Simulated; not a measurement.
# LiHg: all-electron results

```
CELL_PARAMETERS angstrom
3.30133 0.00000 0.00000
0.00000 3.30133 0.00000
0.00000 0.00000 3.30133
ATOMIC_POSITIONS crystal
Li 0.50000 0.50000 0.50000
Hg 0.00000 0.00000 0.00000
```

Atom numbers follow the list: Li1, Hg2.

The cell is the one relaxed in the Materials Project (mp-2012), not relaxed further here; entries there can be hypothetical.

Spin–orbit coupling is left out, though it moves levels of the heavy atoms by tenths of an eV or more.

Levels of theory: DFT, r2SCAN, all-electron LAPW, scalar-relativistic; DFT, r2SCAN, PAW with the program's default frozen-core files, scalar-relativistic.

For LAPW: a Γ-centred 10×10×10 k mesh, Fermi–Dirac smearing of 0.05 eV, basis error target 0.25 meV/atom, no spin polarisation. PAW takes a cutoff of 500 eV at this cell (files made with PBE, cores remade for this functional). The runs share mesh, smearing and spin set-up. Values come from LAPW unless marked.

* Löwdin charges (with 0.50 e of the cell spilling out of the atomic basis, so their sizes and signs hang on that basis): Li1 0.03, Hg2 0.47 e
* Volume per atom: 17.99 Å³

Q: Density of states at the Fermi level (0.2 eV bin): what does the calculation give?

A: 0.59 states/eV per cell.

Q: Give the computed value. Bader charges (from the PAW run).

A: Li1 +0.87, Hg2 -0.87 e.

Q: Give the computed value. Band gap.

A: none: with an odd electron count and no spin polarisation the bands can't all be full, a metal in this set-up (spin order or a larger cell could open a gap).

Q: Pressure at this cell: what does the calculation give?

A: -0.38 GPa.

Timing: of two timed runs behind this (inputs of 2 atoms), the shorter needed 13 s of wall time and the longer 15 s, on one thread of Intel Xeon 6975P-C (Granite Rapids). Launch command: `dft run input.yaml --threads 1 --pin off --max-ram 2048MiB --backend cpu --events-out ev --progress --plain --runs-dir out`. The hosts were shared, so the times are rough. The program was a development build.
